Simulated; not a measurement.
This session for a convergence test of the k-point mesh of AlAs, space group P6_3mc with the program's Python interface holds a mistake.

Notebook, run cell by cell (the value of a cell's last expression is shown):

**Cell 1**
```python
import dft
from pymatgen.core import Lattice, Structure
from pymatgen.io.ase import AseAtomsAdaptor
from tabulate import tabulate
```

**Cell 2**
```python
XC = 'pbesol'
CUTOFF = 510
```

**Cell 3**
```python
pmg_structure = Structure(
    Lattice([[4.002394, 0.0, 0.0], [-2.001197, 3.466175, 0.0], [0.0, 0.0, 6.577805]]),
    ['Al', 'Al', 'As', 'As'],
    [
        [1 / 3, 2 / 3, 0.000683],
        [2 / 3, 1 / 3, 0.500683],
        [1 / 3, 2 / 3, 0.375317],
        [2 / 3, 1 / 3, 0.875317],
    ],
)
structure = dft.Crystal.from_ase(AseAtomsAdaptor.get_atoms(pmg_structure))
```

**Cell 4**
```python
calc = structure.calculation().functional(XC).basis(CUTOFF).occupations(dft.OccupationsMethod.FIXED)
```

**Cell 5**
```python
row = []
for value in [(3, 3, 1), (3, 3, 2), (6, 6, 2), (6, 6, 4), (12, 12, 4)]:
    rep = calc.kpoints(mesh=value).run(threads=1).report
    rows.append((value, rep['free_energy_ev'] / len(rep['lattice']['sites']), rep['n_iterations'], rep['n_kpoints']))
```
Output:
```text
Traceback (most recent call last):
  File "<cell 5>", line 4, in <module>
    rows.append((value, rep['free_energy_ev'] / len(rep['lattice']['sites']), rep['n_iterations'], rep['n_kpoints']))
    ^^^^
NameError: name 'rows' is not defined. Did you mean: 'row'?
```

What is wrong, and how is it mended?

The fault: a variable's name is misspelt. Mended:

```diff
--- before
+++ after
@@
 # %%
-row = []
+rows = []
 for value in [(3, 3, 1), (3, 3, 2), (6, 6, 2), (6, 6, 4), (12, 12, 4)]:
```

Run as a notebook:

(earlier cells as before)

**Cell 5**
```python
rows = []
for value in [(3, 3, 1), (3, 3, 2), (6, 6, 2), (6, 6, 4), (12, 12, 4)]:
    rep = calc.kpoints(mesh=value).run(threads=1).report
    rows.append((value, rep['free_energy_ev'] / len(rep['lattice']['sites']), rep['n_iterations'], rep['n_kpoints']))
```

**Cell 6**
```python
print(tabulate(rows, headers=['mesh', 'F/atom (eV)', 'iterations', 'k-points'], floatfmt='.4f', tablefmt='grid'))
```
Output:
```text
+-------------+---------------+--------------+------------+
| mesh        |   F/atom (eV) |   iterations |   k-points |
+=============+===============+==============+============+
| (3, 3, 1)   |    -2669.1666 |            7 |          3 |
+-------------+---------------+--------------+------------+
| (3, 3, 2)   |    -2669.1055 |            7 |          6 |
+-------------+---------------+--------------+------------+
| (6, 6, 2)   |    -2669.2166 |            6 |         14 |
+-------------+---------------+--------------+------------+
| (6, 6, 4)   |    -2669.2144 |            6 |         21 |
+-------------+---------------+--------------+------------+
| (12, 12, 4) |    -2669.2178 |            6 |         57 |
+-------------+---------------+--------------+------------+
```

**Cell 7**
```python
# differences from the last row
for row in rows[:-1]:
    shift = 1000 * (row[1] - rows[-1][1])
    print(f'{row[0]}: {shift:+.2f} meV/atom' + ('  (within 1 meV)' if abs(shift) < 1 else ''))
```
Output:
```text
(3, 3, 1): +51.22 meV/atom
(3, 3, 2): +112.36 meV/atom
(6, 6, 2): +1.19 meV/atom
(6, 6, 4): +3.39 meV/atom
```

Caveats:
- The structure comes from a database of computed cells and needn't be a stable or known phase.
- Shifts are counted from the finest mesh, which is itself no proven limit.
- Wall time of the script: 16 s on 1 thread of Arm Neoverse V2 (shared host), peak memory 0.5 GiB.
